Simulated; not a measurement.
## Magnetic states of LiMnO$_{2}$

```yaml
crystal:
  lattice:
    - [2.80800, 0.00000, 0.00000]
    - [0.00000, 4.57400, 0.00000]
    - [0.00000, 0.00000, 5.75200]
  atoms:
    - { symbol: Li, position: [0.00000, 0.00000, 0.11610] }
    - { symbol: Li, position: [0.50000, 0.50000, 0.88390] }
    - { symbol: Mn, position: [0.00000, 0.00000, 0.63477] }
    - { symbol: Mn, position: [0.50000, 0.50000, 0.36523] }
    - { symbol: O, position: [0.00000, 0.50000, 0.14230] }
    - { symbol: O, position: [0.50000, 0.00000, 0.85770] }
    - { symbol: O, position: [0.00000, 0.50000, 0.59930] }
    - { symbol: O, position: [0.50000, 0.00000, 0.40070] }
```

All energies were calculated with an electronic-structure code (PBE with U_eff = 4.0 eV on Mn d (all-electron-ortho-atomic projectors); 420 eV; 8×5×4 Γ-centred mesh; fermi-dirac occupations of width 0.050 eV). The atoms are fixed and numbered as listed; spin is collinear, without spin-orbit coupling.

The cycle has several fixed points for this cell. Moments (μB):

```tsv
state	Mn3	Mn4	other atoms together	size of the net moment a cell
A	0.00	0.00	0.00	0.00
B	3.29	-3.29	0.00	0.00
C	3.30	3.30	0.14	8.00
```

Site moments are taken in small spheres that don't touch (radius about 0.4 of the atom's shortest bond), so those of the magnetic atoms read low, and they needn't add up to the net moment. State A was run without spin polarisation.

**Question.** What is the order in energy at zero smearing?

**Answer.** State B (antiparallel, compensated) is lowest; C (parallel moments) lies 3.3 meV above it, A (without moments) lies 748 meV above it, all counted an atom of the cell.

**Question.** What do states C and B say about the exchange?

**Answer.** Between C and B the moments keep their size (3.30 against 3.29 μB in the mean), so the difference mostly measures the exchange between the flipped sites: the antiparallel order gains 13 meV for each Mn atom. The nearest flipped pair stands 3.10 Å apart. Flipped pairs are linked through O; the widest Mn–O–Mn angle among the nearer links is 94°, at 3.10 Å between the metal atoms.

**Question.** How much does the cell gain by forming moments?

**Answer.** 748 meV an atom of the cell, or 2991 meV for each Mn atom, against state A, which has none. A run without spin would miss this and give wrong energies and forces. That state isn't the paramagnet, which keeps its moments, so this is no ordering energy, and a U raises it further by its penalty on part-filled orbitals.

The cell is that of a Crystallography Open Database entry, unchanged.

Caveats: only orders that fit this cell and collinear spins were tried, so the true order may need a larger cell or canted moments; atoms and cell are not relaxed, and each state would relax in its own way; the U is a value in common use, not computed for this crystal; at this level the entry's cell stands at +8 GPa (positive in compression); one start a pattern, so a lower state of the same pattern may exist; the nearest magnetic pairs stand parallel in every state found, so their coupling isn't measured; the atoms stand off equilibrium, with forces up to 0.6 eV/Å.
